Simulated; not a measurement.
Crystal: AsRu.

```
Ru As
1.0
     5.73150    0.00000    0.00000
     0.00000    3.34278    0.00000
     0.00000    0.00000    6.36869
Ru As
4 4
Direct
  0.00543 0.75000 0.20446
  0.99457 0.25000 0.79554
  0.50543 0.75000 0.29554
  0.49457 0.25000 0.70446
  0.80378 0.75000 0.56990
  0.19622 0.25000 0.43010
  0.30378 0.75000 0.93010
  0.69622 0.25000 0.06990
```

The cell is a database's computed one.

Base run:

```yaml
Program: an electronic-structure code
Functional: PBEsol
Potentials_or_basis: built-in PAW
Cutoff: 420 eV
Density_cutoff: 1680 eV
k_mesh: 5 × 8 × 4
Occupations: fermi-dirac, width 0.05 eV
Spin: no spin polarisation
Hubbard_terms: Ru d U = 5 eV
```

Its results: band gap on the k mesh none (metal or under the smearing width); pressure -5.7 GPa; largest force 0.449 eV/Å.

**Question.** After a change of settings the same cell gave: band gap on the k mesh none (metal or under the smearing width); pressure -5.2 GPa; largest force 0.111 eV/Å. Which change was it?
A. hubbard terms from Ru d U = 5 eV to Ru d U = 2 eV
B. hubbard terms from Ru d U = 5 eV to none; hubbard projectors from ortho-atomic (the default) to none
C. hubbard terms from Ru d U = 5 eV to Ru d U = 8 eV

**Answer.** A.

Caveats: U without spin polarisation on a metal has little footing; the PAW data sets come from PBE, with cores solved anew for the run's functional, which leaves a small shift of forces and pressure; the U is typed as a test and isn't derived for this compound.

Not every run made on this cell is shown here.

Wall times with 8 atoms in the input: PBEsol+U band structure (7 runs), 22 to 30 s each; PBEsol band structure, 25 s. They ran on 4 threads of Arm Neoverse V1. Launch command: `dft run input.yaml --threads 4 --pin off --max-ram 11264MiB --backend cpu --events-out ev --progress --plain --runs-dir out`. The times give a sense of scale, and aren't a controlled comparison. The hosts were shared with other jobs. The program was a development build.
